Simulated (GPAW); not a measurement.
Crystal: TiAu.

```xyz
2
Lattice="3.2540 0.0000 0.0000 0.0000 3.2540 0.0000 0.0000 0.0000 3.2540" Properties=species:S:1:pos:R:3 pbc="T T T"
Au    0.0000    0.0000    0.0000
Ti    1.6270    1.6270    1.6270
```

Measurements of this composition are mostly on another form, of space group No. 51.

- Program: GPAW 26.7.0
- Task: relaxation of cell and atoms
- Functional: PBEsol
- Dispersion: D3
- Potentials or basis: PAW data sets generated in the run's folder for this functional
- Cutoff: 600 eV
- Basis: pw
- k mesh: 8 × 8 × 8
- Occupations: fermi-dirac, width 0.05 eV
- Spin: no spin polarisation

At the start: pressure -8.0 GPa; volume 17.23 Å³/atom.

Task: Where does the relaxation end?

Result: Over 4 steps the energy falls by 22.1 meV/atom and the volume is 16.30 Å³/atom (-5.4 %); space group Pm-3m (No. 221, to 0.05 Å).

Step by step:
```csv
step,energy change (eV),largest force (eV/Å),pressure (GPa),volume (Å³)
1,0.0000,0.0000,-7.95,34.46
2,-0.0250,0.0000,-5.59,33.83
3,-0.0439,0.0000,0.55,32.47
4,-0.0443,0.0000,-0.03,32.59
```

Final structure:
```
Au Ti
1.0
     3.19421    0.00000    0.00000
     0.00000    3.19421    0.00000
     0.00000    0.00000    3.19421
Au Ti
1 1
Direct
  0.00000 0.00000 0.00000
  0.50000 0.50000 0.50000
```

Caveat: with these Cu and Au data sets, volumes or pressures lay over 1.5 % or 2 GPa off other programs in two to four cells of ten; the real-space grid changes only in steps as the cell moves; pairwise dispersion overbinds metals, which lowers pressure and volume.

Cost: the PBEsol+D3 cell relaxation behind this (2 atoms in its input) took 52 s on one thread of Arm Neoverse V2. The host was shared with other jobs, which can slow a run.
